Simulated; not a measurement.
# SnPd3: do energies and stresses tell the same story?

Theory: DFT r2SCAN, scalar-relativistic, plane waves, PAW.

Plane waves to 500 eV, a k mesh through Γ of 10×10×10 on the computed 4-atom cell and Gaussian smearing (0.10 eV); no spin polarisation.

Relaxed cell: Pm-3m, a = 4.002 Å, b = 4.002 Å, c = 4.002 Å, α = 90.00°, β = 90.00°, γ = 90.00°, 4 atoms in the primitive cell. Whether it is the stable form of this composition wasn't checked.

Energies at zero smearing and pressures from the stress tensor, at volumes with shape and atoms relaxed:
| V (Å³/atom) | E − E(first) (meV/atom) | P (GPa) |
| --- | --- | --- |
| 15.057 | 0.00 | 12.19 |
| 15.538 | -26.24 | 5.52 |
| 16.018 | -34.29 | 0.02 |
| 16.499 | -27.30 | -4.52 |
| 16.979 | -7.94 | -8.25 |

Question: Check P = −dE/dV between neighbouring volumes, and get the bulk modulus from the pressures alone.

Answer: With 1 eV/Å³ = 160.2 GPa:
```json
{"middle V (Å³/atom)": "15.297", "−ΔE/ΔV (GPa)": "8.750", "mean P (GPa)": "8.855"}
{"middle V (Å³/atom)": "15.778", "−ΔE/ΔV (GPa)": "2.682", "mean P (GPa)": "2.771"}
{"middle V (Å³/atom)": "16.258", "−ΔE/ΔV (GPa)": "-2.330", "mean P (GPa)": "-2.252"}
{"middle V (Å³/atom)": "16.739", "−ΔE/ΔV (GPa)": "-6.453", "mean P (GPa)": "-6.386"}
```

The two differ by 0.11 GPa at most. The mean of two end pressures misses the average over a step by about ΔV² P″/12, up to 0.11 GPa here; with that taken off 0.01 GPa remains. Around V = 16.018 Å³/atom, the two neighbours give B = −V ΔP/ΔV = 16.018 × 10.05 / 0.961 = 167.4 GPa, against B0 = 166.3 GPa from the Birch–Murnaghan fit of the energies.

Wall-clock times with 4 atoms in the input, where recorded: r2SCAN single point (5 runs), 15 to 53 s each; r2SCAN cell relaxation, 83 s. They ran on one thread (processor not recorded). This isn't a like-for-like benchmark. The program was a development build.
